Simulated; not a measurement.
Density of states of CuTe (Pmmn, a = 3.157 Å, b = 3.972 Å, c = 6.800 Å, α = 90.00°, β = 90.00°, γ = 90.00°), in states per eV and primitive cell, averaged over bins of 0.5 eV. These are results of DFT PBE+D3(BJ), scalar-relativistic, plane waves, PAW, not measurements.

Settings: cutoff 420 eV, Γ-centred mesh 14×10×6 on the computed 4-atom cell, Gaussian smearing of 0.10 eV; no spin polarisation.

The cell is relaxed at this level. The states (both spins) are summed by tetrahedra on a 21×15×9 mesh at the self-consistent density. Energies are bin centres; the table starts no lower than −8 eV and ends at 6 eV, or lower where the solved bands end.

It is a metal at this level.

| E − E_F (eV) | total | Cu 3d | Te 5p | Cu 4s | Te 5s |
| --- | --- | --- | --- | --- | --- |
| -6.70 | 0.19 | 0.01 | 0.11 | 0.04 | 0.02 |
| -6.20 | 1.06 | 0.09 | 0.60 | 0.27 | 0.09 |
| -5.70 | 2.75 | 0.41 | 1.69 | 0.50 | 0.13 |
| -5.20 | 2.47 | 0.61 | 1.31 | 0.41 | 0.11 |
| -4.70 | 2.17 | 0.83 | 1.04 | 0.19 | 0.08 |
| -4.20 | 4.99 | 2.76 | 1.81 | 0.22 | 0.13 |
| -3.70 | 6.85 | 5.09 | 1.47 | 0.11 | 0.12 |
| -3.20 | 10.76 | 8.85 | 1.56 | 0.09 | 0.13 |
| -2.70 | 9.97 | 8.98 | 0.78 | 0.05 | 0.06 |
| -2.20 | 7.48 | 6.43 | 0.87 | 0.06 | 0.05 |
| -1.70 | 4.06 | 2.33 | 1.44 | 0.13 | 0.06 |
| -1.20 | 3.46 | 1.45 | 1.74 | 0.11 | 0.05 |
| -0.70 | 2.28 | 0.72 | 1.37 | 0.06 | 0.04 |
| -0.20 | 1.70 | 0.40 | 1.17 | 0.03 | 0.03 |
| 0.30 | 1.23 | 0.22 | 0.93 | 0.01 | 0.03 |
| 0.80 | 0.64 | 0.07 | 0.52 | 0.01 | 0.02 |
| 1.30 | 0.50 | 0.03 | 0.41 | 0.02 | 0.02 |
| 1.80 | 0.96 | 0.04 | 0.57 | 0.18 | 0.04 |
| 2.30 | 1.84 | 0.07 | 0.72 | 0.46 | 0.05 |
| 2.80 | 2.95 | 0.10 | 1.01 | 0.84 | 0.07 |
| 3.30 | 2.24 | 0.07 | 0.60 | 0.78 | 0.05 |
| 3.80 | 1.83 | 0.05 | 0.42 | 0.62 | 0.03 |
| 4.30 | 2.06 | 0.04 | 0.41 | 0.60 | 0.02 |
| 4.80 | 1.30 | 0.02 | 0.11 | 0.22 | 0.01 |
| 5.30 | 1.36 | 0.01 | 0.08 | 0.11 | 0.01 |

The columns after the total are the Löwdin projections on the occupied valence shells of the potentials. The rest of the total lies in shells that are empty in the free atom, which aren't projected, and between the atoms.

Spin-orbit coupling is left out, which matters for the bands of heavy elements.

Cost: 1 run of about 2.8 core-minutes, on Arm Neoverse V1 (shared hosts).